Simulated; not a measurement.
Debugging a calculation of Ge2Pt

The input below was meant for crystalline Ge2Pt, with PBE, plane waves and PAW.

```yaml
crystal:
  lattice:
    - [10.9207316267, 0.0, 0.0]
    - [0.0, 11.7106374616, 0.0]
    - [0.0, 0.0, 5.5066641218]
  atoms:
    - { symbol: Ge, position: [0.17, 0.625, 0.0] }
    - { symbol: Ge, position: [0.83, 0.375, 0.0] }
    - { symbol: Ge, position: [0.33, 0.125, 0.5] }
    - { symbol: Ge, position: [0.67, 0.875, 0.5] }
    - { symbol: Pt, position: [0.0, 0.0, 0.0] }
    - { symbol: Pt, position: [0.5, 0.5, 0.5] }
basis:
  ecutwfc: 420
kpoints:
  mp_grid: { grid: [2, 2, 4] }
hamiltonian:
  xc: pbe
scf:
  occupations: { method: gaussian, width: 0.1 }
  max_iter: 92
output:
  forces: true
  stress: true
  eigenvalues: true
```

Command:

```bash
dft run input.yaml --threads 1 --pin off --max-ram 2560MiB --backend cpu --events-out ev --progress --plain --runs-dir out
```

Output, shortened (HF is the Harris–Foulkes energy, dr2 the density residual in eV):

```text
Pseudopotential: Ge, paw, valence charge 14, recommended cutoff 420 eV (normal)
Pseudopotential: Pt, paw, valence charge 18, recommended cutoff 420 eV (normal)
Crystal: 6 atoms, lattice volume = 704.240 Å³
Basis set: ecut = 420 eV, 13793 PW (Γ), exchange–correlation on 150×160×80 points (8 copies of the dense FFT grid, shifted against one another)
Bands: 56, of which v1, the nominal top of the filled ones, is band 46 counted from 1 (45 counted from 0)
Symmetry: 8 space group operations
Space group: Pnnm (ITA 58), of the structure as read, at distance tolerance 8.9e-5 Å
k-points: 12 of 16
Initial density: superposition of atomic densities, corrected by the library's trained network
SCF iter   1: HF=-42202.552480 eV  Δρ=1.99e-2  dr2=1.33e1
SCF iter   2: HF=-42237.200194 eV  Δρ=1.91e-1  dr2=9.92e2  recentre
SCF iter   3: HF=-42202.216331 eV  Δρ=1.80e-2  dr2=1.05e1
SCF iter   4: HF=-42201.734988 eV  Δρ=1.18e-2  dr2=4.66e0
   ...
SCF iter  18: HF=-42201.528787 eV  Δρ=1.14e-5  dr2=3.14e-6
SCF iter  19: HF=-42201.528788 eV  Δρ=6.14e-6  dr2=8.44e-7
SCF iter  20: F=-42201.528788 eV  HF=-42201.528788 eV  Δρ=6.15e-7  dr2=3.99e-9
SCF 1 converged in 20 iterations: F = -42201.528788 eV  dr2 = 3.99e-9
SCF converged after 20 iterations
Free energy (F): -42201.528788 eV
E sigma→0 (E₀):  -42201.450661 eV
Entropy (-TS):   -0.156253 eV (-26.042 meV/atom)
Fermi energy:    -1.691715 eV
--- Forces (eV/Å), atoms counted from 1 ---
  atom   1  Ge    -0.02155883    -0.17573541     0.00000000
  atom   2  Ge     0.02155883     0.17573541     0.00000000
  atom   3  Ge     0.02155883    -0.17573541     0.00000000
  atom   4  Ge    -0.02155883     0.17573541     0.00000000
  atom   5  Pt     0.00000000    -0.00000000     0.00000000
  atom   6  Pt     0.00000000     0.00000000     0.00000000
--- Stress (GPa, compression-positive) ---
       -2.403923      -0.000000       0.000000
       -0.000000      -1.818560       0.000000
        0.000000       0.000000      -1.331046
  P = ⅓ Tr σ = -1.8512 GPa (-18.512 kbar)
```

Question: What is the cause?
A. A smearing that washes the moments out
B. No spin polarisation on a magnet
C. Lattice vectors in bohr read as angstrom
D. A charge on a gapped cell under fixed occupations
E. Spin-orbit coupling without non-collinear spin

Answer: C. Every length is 1.89 times too long, so the atoms are nearly free. The cure is the vectors in angstrom.

Mended input, as a difference (which also takes the mesh and iteration limit of the reference run):

```diff
 crystal:
   lattice:
-    - [10.9207316267, 0.0, 0.0]
-    - [0.0, 11.7106374616, 0.0]
-    - [0.0, 0.0, 5.5066641218]
+    - [5.779, 0.0, 0.0]
+    - [0.0, 6.197, 0.0]
+    - [0.0, 0.0, 2.914]
 kpoints:
-  mp_grid: { grid: [2, 2, 4] }
+  mp_grid: { grid: [6, 6, 12] }
 scf:
-  max_iter: 92
```

The mended run converges, with a largest force of 0.350 eV/Å, a pressure of 6.47 GPa. The faulty run's energy lay 4.41 eV per atom higher.

Time of the mended run: 37 s on 1 thread of Intel(R) Xeon(R) Processor @ 2.70GHz (shared host), peak memory 0.69 GiB.